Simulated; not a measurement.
Runs of the program on CrTe2. It takes space group P-3m1 (No. 164, trigonal). The conventional cell has a = 3.863 Å, b = 3.863 Å, c = 6.200 Å, α = 90.00°, β = 90.00°, γ = 120.00°. Te (site symmetry 3m) has 3 Cr at 2.71 Å as nearest neighbours. Around Cr (site symmetry -3m) lie 6 Te at 2.71 Å. The cell is a database's computed one.

| task | level | spin | cell | k mesh | points for each segment of the path | gap on the mesh (eV) | pressure (GPa) | moment (μB) | relaxed volume (Å³/atom) | largest force (eV/Å) |
| --- | --- | --- | --- | --- | --- | --- | --- | --- | --- | --- |
| band structure | LDA | collinear, ferromagnetic start | as given | 8 × 8 × 5 | 14 | none | -5.9 | 2.49 | - | 0.43 |
| relaxation of cell and atoms | LDA | collinear, ferromagnetic start | relaxed | 8 × 8 × 5 | - | none | 0.0 | 2.34 | 23.41 | - |
| band structure | LDA | non-collinear, ferromagnetic start, SOC | as given | 6 × 6 × 4 | 14 | none | (a) | 2.44 | - | 0.41 |
| relaxation of cell and atoms | BLYP+D3(BJ) | collinear, ferromagnetic start | relaxed | 8 × 8 × 5 | - | - | 0.0 | 2.40 | 24.13 | - |
| relaxation of cell and atoms | BLYP+D4 | collinear, ferromagnetic start | relaxed | 8 × 8 × 5 | - | - | 0.0 | 2.43 | (b) | - |

Alike in all rows: potentials or basis built-in PAW; cutoff (eV) 420; smearing fermi-dirac 0.05 eV.

Question: Estimate the missing entries.

Answer: (a) -5.8; (b) 25.04.

Caveats: a cell with one magnetic atom can't hold antiferromagnetic order, which such compounds often take; the PAW data sets come from PBE, with cores solved anew for the run's functional, which leaves a small shift of forces and pressure; the plane-wave basis is chosen anew once the cell has moved, so the energies of steps on either side of that aren't comparable (some runs); spin-orbit coupling is left out, which moves the levels of the heavy elements (some runs); the thresholds are loose for stress (some runs).

A k mesh can miss the band edges, and rows without SOC leave out spin-orbit coupling on Te.

A gap of «none» marks a metal or a gap under the smearing width.

Runs at the PBE level aren't shown here.

Wall-clock times with 3 atoms in the input: LDA band structure, 5.3 s; LDA cell relaxation, 14 s; LDA band structure with spin-orbit coupling, 26 s; BLYP+D3(BJ) cell relaxation, 42 s; BLYP+D4 cell relaxation, 42 s. They ran on 2 threads of AMD EPYC 9R45 (Zen 5) or Intel Xeon Platinum 8175M (Skylake/Cascade Lake). Launch command: `dft run input.yaml --threads 2 --pin off --max-ram 5632MiB --backend cpu --events-out ev --progress --plain --runs-dir out`. Each time covers all that its run computed. The hosts were shared, so the times are rough. The program was a development build.
